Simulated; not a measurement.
# CaCd$_{2}$Sb$_{2}$: levels along high-symmetry lines

```yaml
crystal:
  lattice:
    - [4.64900, 0.00000, 0.00000]
    - [-2.32450, 4.02615, 0.00000]
    - [0.00000, 0.00000, 7.59700]
  atoms:
    - { symbol: Ca, position: [0.00000, 0.00000, 0.00000] }
    - { symbol: Cd, position: [0.33333, 0.66667, 0.62970] }
    - { symbol: Cd, position: [0.66667, 0.33333, 0.37030] }
    - { symbol: Sb, position: [0.33333, 0.66667, 0.23870] }
    - { symbol: Sb, position: [0.66667, 0.33333, 0.76130] }
```

Atom numbers follow the list: Ca1, Cd2, Cd3, Sb4, Sb5.

Conventional cell: a = 4.649 Å, b = 4.649 Å, c = 7.597 Å, α = 90.00°, β = 90.00°, γ = 120.00°. Ca (atom 1) has 6 Sb at 3.24 Å as nearest neighbours. Around Cd (atom 2) lie 4 Sb at 2.86 to 2.97 Å. Sb (atom 4) has 4 Cd at 2.86 to 2.97 Å and 3 Ca at 3.24 Å as nearest neighbours.

The cell is COD entry 7221360, as deposited and not checked against the literature; nothing was relaxed.

Spin–orbit coupling is left out, though it moves levels of the heavy atoms by tenths of an eV or more.

Computed with DFT, PBE, all-electron LAPW, scalar-relativistic.

Settings: a Γ-centred 9×9×5 k mesh, Fermi–Dirac smearing of 0.08 eV, basis error target 0.5 meV/atom, no spin polarisation.

Points in fractions of the reciprocal vectors of this cell: Γ (0, 0, 0), M (0.5, 0, 0), K (0.333, 0.333, 0), A (0, 0, 0.5), L (0.5, 0, 0.5), H (0.333, 0.333, 0.5). The path joins them by straight lines in the order Γ–M–K–Γ–A–L–H–A–L; legs that retrace an earlier one aren't tabulated. Energies are in eV from the top of the valence band.

(1) Is there a gap, and where are the band edges?

(2) List the levels between -8 and 3.5 eV at the symmetry points.

Results:

(1) 0.19 eV, indirect from Γ to the line Γ–A (0, 0, 0.5) (so small a gap may close at points that the mesh and path miss).

(2) 
Γ: -5.07, -1.35 (×2), -0.31, 0.00 (×2), 0.41, 0.71, 1.78, 1.99 (×2), 2.83 (×2)
M: -5.05, -4.29, -3.14, -2.25, -2.24, -1.32, 0.37, 1.94, 2.17, 3.26, 3.27
K: -4.57 (×2), -3.87, -2.54 (×2), -2.10, 1.60, 2.18 (×2), 3.07 (×2), 3.09
A: -3.89, -2.26, -0.94 (×2), -0.68 (×2), 0.26, 1.38, 2.07 (×2), 3.05, 3.36 (×2)
L: -5.05, -4.95, -2.35, -2.24, -1.31, -1.23, 0.94, 1.15, 1.21, 1.64, 2.82, 3.30, 3.39
H: -4.88 (×2), -3.39, -2.90, -1.63 (×2), 1.31 (×2), 2.62, 3.17 (×2)

The run behind this (5 atoms in its input) took 2.1 min of wall time on 2 threads (processor not recorded). The program was a development build.
